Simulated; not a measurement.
## PtRh under changes of volume

One of the cells (14.557 Å³/atom); the others are scaled copies at fixed shape and fractional positions:

```
Pt Rh
1.0
     1.37026    0.79112    4.47624
    -1.37026    0.79112    4.47624
     0.00000   -1.58224    4.47624
Pt Rh
1 1
Direct
  0.00000 0.00000 0.00000
  0.50000 0.50000 0.50000
```

The cell comes from a database or a generator and needn't be the stable form of this composition.

| Property | Result |
| --- | --- |
| Program | unnamed code |
| Functional | LDA |
| Potentials or basis | built-in PAW |
| Cutoff | 420 eV (not typed: the program's choice for these potentials) |
| k mesh | 11 × 11 × 11 |
| Occupations | fermi-dirac, width 0.05 eV |
| Spin | no spin polarisation |

```tsv
volume (Å³/atom)	energy over the lowest point (meV/atom)	pressure (GPa)
13.684	?	?
13.975	0.00	0.5
14.266	5.07	-5.6
14.557	20.58	-11.0
14.848	45.27	-15.7
15.140	78.01	-19.9
15.431	117.77	-23.5
```

**Question.** What does the run at 13.684 Å³/atom give?

**Answer.** Energy over the lowest point 6.86 meV/atom; pressure 7.5 GPa.

Worked out: A Birch-Murnaghan fit of order 3 (a polynomial in V^(-2/3)) to the other rows has its minimum at 13.99 Å³/atom with B0 = V·E''(V) = 312 GPa and B' = 5.3 at fixed shape and positions, which overstates the stiffness. It gives 6.79 meV/atom at 13.684 Å³/atom, against the run's 6.86, and -dE/dV = 7.3 GPa, against 7.5.

Energies are extrapolated to zero smearing.

Caveats: the PAW data sets come from PBE, with cores solved anew for the run's functional, which leaves a small shift of forces and pressure.

Run times: 7 timed runs behind this (LDA single point; inputs of 2 atoms) needed 3.6 to 5.6 s of wall time each (median 3.9 s), on one thread of Intel Xeon at 2.3 GHz. Launch command: `dft run input.yaml --threads 1 --pin off --max-ram 3584MiB --backend cpu --events-out ev --progress --plain --runs-dir out`. The hosts were shared, so the times are rough. The program was a development build.
